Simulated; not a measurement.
**Zone-centre phonons of YPd$_{3}$: input and output**

Theory: DFT PBEsol, scalar-relativistic, plane waves, PAW.

Launched with:
```bash
dft run input.yaml --threads 1 --pin off --max-ram 3072MiB --backend cpu --events-out ev --progress --plain --runs-dir out
```

Input (bare energies are in eV):
```yaml
crystal:
  lattice:
    - [4.0573531968, 0.0, 0.0]
    - [0.0, 4.0573531968, 0.0]
    - [0.0, 0.0, 4.0573531968]
  atoms:
    - { symbol: "Y", position: [0.0, 0.0, 0.0] }
    - { symbol: Pd, position: [0.0, 0.5, 0.5] }
    - { symbol: Pd, position: [0.5, 0.0, 0.5] }
    - { symbol: Pd, position: [0.5, 0.5, 0.0] }
basis:
  ecutwfc: 420
kpoints:
  mp_grid: { grid: [10, 10, 10] }
hamiltonian:
  xc: pbesol
scf:
  occupations: { method: fermi_dirac, width: 0.15 }
output:
  eigenvalues: true
phonons:
  method: dfpt
  eigenvectors: true
```

The end of the output:
```
--- Phonons (Γ-DFPT): 3 representative perturbations + reference, on 216 of 1000 k-points (Σ response iterations 9) ---
  k mesh reduced under 8 symmetry operations, with k and −k counted as one. Each operation leaves every solved displacement unchanged or reverses it
  ASR residual: 3.550e-5 → 0.000e0 eV/Å²; symmetrization residual: 1.713e-5 eV/Å²
  ASR residual per site (eV/Å²): 8.11e-6 3.55e-5 3.55e-5 3.55e-5
  Γ frequencies (cm⁻¹): 0.00 0.00 0.00 128.48 128.48 128.48 138.78 138.78 138.78 191.61 191.61 191.61
  non-analytic LO–TO correction: not included (Born effective charges unavailable; polar crystals: no LO–TO splitting at Γ)
```

Time: 4.5 min on 1 thread of Arm Neoverse V1, with other jobs on the host, peak memory 1.7 GiB.

In a metal, frequencies and elastic constants depend on the k mesh and the smearing, soft modes and shear constants most.